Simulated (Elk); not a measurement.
Crystal: MnO.

```
CELL_PARAMETERS angstrom
0.00000 2.22391 2.22391
2.22391 0.00000 2.22391
2.22391 2.22391 0.00000
ATOMIC_POSITIONS crystal
Mn 0.00000 0.00000 0.00000
O 0.50000 0.50000 0.50000
```

The cell is a database's computed one.

Base run:

```yaml
Program: Elk 11.2.3 (patched build)
Functional: PBEsol
Potentials_or_basis: APW+lo
rgkmax: 8
k_mesh: 10 × 10 × 10
Occupations: fermi-dirac, width 0.05 eV
Spin: collinear spin, ferromagnetic start
Seed_fields_in_the_spheres: "[4.0, 0.0] a.u."
```

Its results: net moment 4.76 μB per cell; site moments Mn +4.28; O +0.21 μB.

Task: After a change of settings the same cell gave: net moment 4.60 μB per cell; site moments Mn +4.15; O +0.20 μB. Which change was it?
A. functional from PBEsol to LDA
B. functional from PBEsol to PBE
C. functional from PBEsol to TB-mBJ

Result: A.

Caveats: no other magnetic states were tried; a cell with one magnetic atom can't hold antiferromagnetic order, which such compounds often take.

Wall time of the runs with 2 atoms in the input: PBE band structure, 52 s; PBEsol band structure, 57 s; LDA band structure, 61 s; TB-mBJ band structure, 4.6 min. They ran on 4 threads of Arm Neoverse V1. Each time covers all that its run computed. The hosts were shared, so the times are rough.
